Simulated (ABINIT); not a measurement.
Input of an ABINIT 10.8.3 (patched build) run:

The input run.abi:

```
pp_dirpath "./"
pseudos "Si.upf, C.upf"

acell 3*1.0 Angstrom
rprim
     0.0000000000     2.1790000000     2.1790000000
     2.1790000000     0.0000000000     2.1790000000
     2.1790000000     2.1790000000     0.0000000000
ntypat 2
znucl 14 6
natom 2
typat 1 2
xred
     0.0000000000     0.0000000000     0.0000000000
     0.7500000000     0.7500000000     0.7500000000

ecut 37.0

kptopt 1
ngkpt 8 8 8
nshiftk 1
shiftk 0.0 0.0 0.0

ixc 7

nband 8
occopt 3
tsmear 0.05 eV

nstep 100
tolvrs 1.0e-10

iomode 3
prtwf 0
prtden 0
prteig 0
prtebands 0
enunit 2
```

Potentials or basis: PseudoDojo NC SR LDA v0.4.1 standard.

Launch:

```sh
$ abinit run.abi > log 2>&1
```

Problem. Estimate the pressure.

Solution. -5.2 GPa.

Problem. Estimate the band gap on the k mesh.

Solution. 1.33 eV, indirect (least direct gap 4.53 eV).

**Measured values to compare with.**

“Insight into the structural, elastic and electronic properties of a new orthorhombic 6O-SiC polytype”, 2020, pmc:7200658 quotes, for a bulk crystal of SiC: band gap 2.4 eV (indirect).

A measured gap of SiC is 2.4 eV (indirect; quoted in “Insight into the structural, elastic and electronic properties of a new orthorhombic 6O-SiC polytype”, 2020, pmc:7200658); the calculated 1.33 eV misses it by -1.07 eV. The value is that of LDA on a finite k mesh, which can miss the band edges, without temperature or zero-point motion. Semilocal functionals fall short of measured gaps as a rule.

The LDA single point behind this (2 atoms in its input) took 5.4 s on one thread of AMD EPYC 9R45 (Zen 5). The host was shared, so the time is rough.
